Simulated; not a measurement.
Energy ranking of Ca2Cu structures

Level of theory: DFT PBE, scalar-relativistic, plane waves, PAW. All cells share a 420 eV cutoff and Γ-centred k meshes spaced at most 0.3 Å⁻¹ (0.19 for metals, 2π included).

All energies are static (0 K, no zero-point motion). The comparison covers the computed candidates alone. For metals, differences of a few meV/atom aren't resolved. No run is spin-polarised.

```
#            started from         space group  atoms  V (Å³/atom)  ΔE (meV/atom)  gap on mesh (eV)
1           database cell       Pnma (No. 62)     12         30.6              0              0.00
2             rutile type  P4_2/mnm (No. 136)      6         33.4            109              0.00
3      AlB2 type, changed    P6/mmm (No. 191)      3         26.6            503              0.00
4  cubic Laves (C15) type     Fd-3m (No. 227)      6         33.8            870              0.00
```

The lowest structure: Space group Pnma (No. 62), orthorhombic, a = 6.064 Å, b = 4.178 Å, c = 14.477 Å. Ca on Wyckoff site c (4 atoms of the primitive cell) has 3 Cu at 3.00–3.01 Å; Ca on Wyckoff site c (4 atoms of the primitive cell) is coordinated by 3 Cu at 3.03–3.08 Å and 1 Cu at 3.36 Å (next Ca at 3.75 Å); Cu is coordinated by 2 Cu at 2.52 Å. Its energy against the elements is -0.11 eV/atom. Energies over the elements count from the lowest elemental structures computed at the same level, with no empirical corrections.

```xyz
12
Lattice="6.0644 0.0000 0.0000 0.0000 4.1775 0.0000 0.0000 0.0000 14.4770" Properties=species:S:1:pos:R:3 pbc="T T T"
Ca    0.8048    3.1331   12.0892
Ca    5.2596    1.0444    2.3878
Ca    3.8371    3.1331    9.6263
Ca    2.2274    1.0444    4.8507
Ca    2.2177    3.1331    1.3254
Ca    3.8468    1.0444   13.1516
Ca    5.2499    3.1331    5.9131
Ca    0.8146    1.0444    8.5638
Cu    2.3668    3.1331    7.0055
Cu    3.6976    1.0444    7.4715
Cu    5.3990    3.1331    0.2330
Cu    0.6654    1.0444   14.2439
```

The second: Space group P4_2/mnm (No. 136), tetragonal, a = 6.870 Å, c = 4.250 Å. Around Ca lie 3 Cu at 2.88–2.90 Å; Cu is coordinated by 6 Ca at 2.88–2.90 Å.

(1) At what pressure would number 3, the only denser structure, take over if both were incompressible?

Results:

(1) ΔE/ΔV is 503 meV/atom over 30.56 − 26.61 Å³/atom, about 20 GPa. This crude estimate ignores compression.

Run times: 8 of the runs behind this took 4 s to 19 min of wall time each (median 17 s), on one thread of various AMD EPYC, Arm Neoverse and Intel Xeon processors (where recorded). Launch command of the longest: `dft run input.yaml --threads 1 --pin off --max-ram 2560MiB --backend cpu --events-out ev --progress --plain --runs-dir out`. Some hosts were shared with other jobs. The program was a development build.
